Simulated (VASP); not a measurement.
The system is ZrBrN.

```xyz
6
Lattice="3.6197 0.0000 0.0000 0.0000 4.1193 0.0000 0.0000 0.0000 9.0224" Properties=species:S:1:pos:R:3 pbc="T T T"
Zr    1.8099    0.0000    8.1381
Zr    0.0000    2.0596    0.8842
Br    1.8099    2.0596    2.9761
Br    0.0000    0.0000    6.0463
N     1.8099    2.0596    8.7471
N     0.0000    0.0000    0.2753
```

The cell is a database's computed one.

* Program: VASP 6.6.1
* Task: relaxation of cell and atoms
* Functional: RPBE
* Dispersion: D3(BJ)
* Potentials or basis: VASP PAW PBE potentials, release 64 (Zr_sv, Br, N)
* Cutoff: 600 eV
* k mesh: 5 × 5 × 3
* Occupations: fermi-dirac, width 0.05 eV
* Spin: no spin polarisation

At the start: pressure -7.8 GPa; volume 22.42 Å³/atom.

Q: How do energy, volume and symmetry change on relaxing?

A: Over 30 steps the energy falls by 59.5 meV/atom and the volume is 19.12 Å³/atom (-14.7 %); space group Pmmn (No. 59, to 0.05 Å).

The path:
```
step  energy change (eV)  largest force (eV/Å)  pressure (GPa)  volume (Å³)
   1              0.0000                0.6463           -7.83       134.53
   2              0.3313                2.4362           15.42       114.28
   3             -0.2481                0.4246           -0.42       126.00
   4             -0.2483                0.4357           -0.22       125.81
   5             -0.2679                0.2472           -0.06       124.87
   6             -0.2691                0.2993            0.00       124.58
   7             -0.2804                0.1343            0.03       124.04
   8             -0.2814                0.0708            0.05       123.83
   9             -0.2909                0.0663           -0.12       123.54
  10             -0.2951                0.0608           -0.32       123.17
  11             -0.3032                0.1040            0.00       122.32
  12             -0.3100                0.2029            0.54       120.87
  13             -0.3164                0.1352           -0.46       120.98
  14             -0.3167                0.1601           -0.72       121.01
  15             -0.3228                0.1801           -0.66       120.17
  16             -0.3347                0.2383           -0.38       117.66
  17             -0.3470                0.1894            0.49       116.05
  18             -0.3480                0.2010            0.90       115.36
  19             -0.3538                0.0762            0.21       115.11
  20             -0.3541                0.0851            0.03       115.05
  21             -0.3563                0.0478           -0.22       115.06
  22             -0.3563                0.0460           -0.26       115.06
  23             -0.3568                0.0300            0.03       114.76
  24             -0.3568                0.0295            0.04       114.74
  25             -0.3568                0.0295            0.10       114.69
  26             -0.3568                0.0303            0.09       114.72
  27             -0.3569                0.0307            0.01       114.74
  28             -0.3569                0.0369           -0.03       114.74
  29             -0.3570                0.0281           -0.03       114.73
  30             -0.3572                0.0175           -0.04       114.70
```

Final structure:
```yaml
crystal:
  lattice:
    - [3.46877, 0.00000, 0.00000]
    - [0.00000, 4.07665, 0.00000]
    - [0.00000, 0.00000, 8.11102]
  atoms:
    - { symbol: Zr, position: [0.50000, 0.00000, 0.89456] }
    - { symbol: Zr, position: [0.00000, 0.50000, 0.10544] }
    - { symbol: Br, position: [0.50000, 0.50000, 0.35776] }
    - { symbol: Br, position: [0.00000, 0.00000, 0.64224] }
    - { symbol: N, position: [0.50000, 0.50000, 0.95747] }
    - { symbol: N, position: [0.00000, 0.00000, 0.04253] }
```

Caveat: the PAW data sets were made with another functional, which shifts forces and pressure a little.

The RPBE+D3(BJ) cell relaxation behind this (6 atoms in its input) needed 26 min of wall time on one MPI rank of AMD EPYC 7R43 (Zen 3). Launch command: `mpirun -np 1 vasp_std > vasp.out`. The host was shared with other jobs, which can slow a run.
